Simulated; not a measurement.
The system is CsFe2As2.

```
Cs As Fe
1.0
    -1.83584    1.83584    8.00644
     1.83584   -1.83584    8.00644
     1.83584    1.83584   -8.00644
Cs As Fe
1 2 2
Direct
  0.00000 0.00000 0.00000
  0.34437 0.34437 0.00000
  0.65563 0.65563 0.00000
  0.25000 0.75000 0.50000
  0.75000 0.25000 0.50000
```

The cell is a database's computed one.

Base run:

| Quantity | Value |
| --- | --- |
| Program | unnamed code |
| Functional | PBEsol |
| Potentials or basis | built-in PAW |
| Cutoff | 420 eV (not typed: the program's choice for these potentials) |
| k mesh | 10 × 10 × 10 |
| Occupations | fermi-dirac, width 0.05 eV |
| Spin | no spin polarisation |

Its results: band gap on the k mesh none (metal or under the smearing width); pressure -5.4 GPa; largest force 1.434 eV/Å.

Q: The run is repeated on the same cell with these changes: spin from no spin polarisation to collinear spin, ferromagnetic start. What comes out?

A: Band gap on the k mesh none (metal or under the smearing width); pressure -4.3 GPa; net moment 1.98 μB per cell; site moments Cs -0.01; As -0.08; Fe +1.14 μB; largest force 0.941 eV/Å.

Caveats: the PAW data sets come from PBE, with cores solved anew for the run's functional, which leaves a small shift of forces and pressure; forces of over 1 eV/Å show positions far from the minimum, so gaps and moduli don't describe the material at rest (some runs).

Time and hardware: of two timed runs behind this (PBEsol single point; inputs of 5 atoms), the shorter took 14 s of wall time and the longer 49 s, on 2 threads of Arm Neoverse V2. Launch command: `dft run input.yaml --threads 2 --pin off --max-ram 5632MiB --backend cpu --events-out ev --progress --plain --runs-dir out`. The hosts were shared, and the program was a development build.
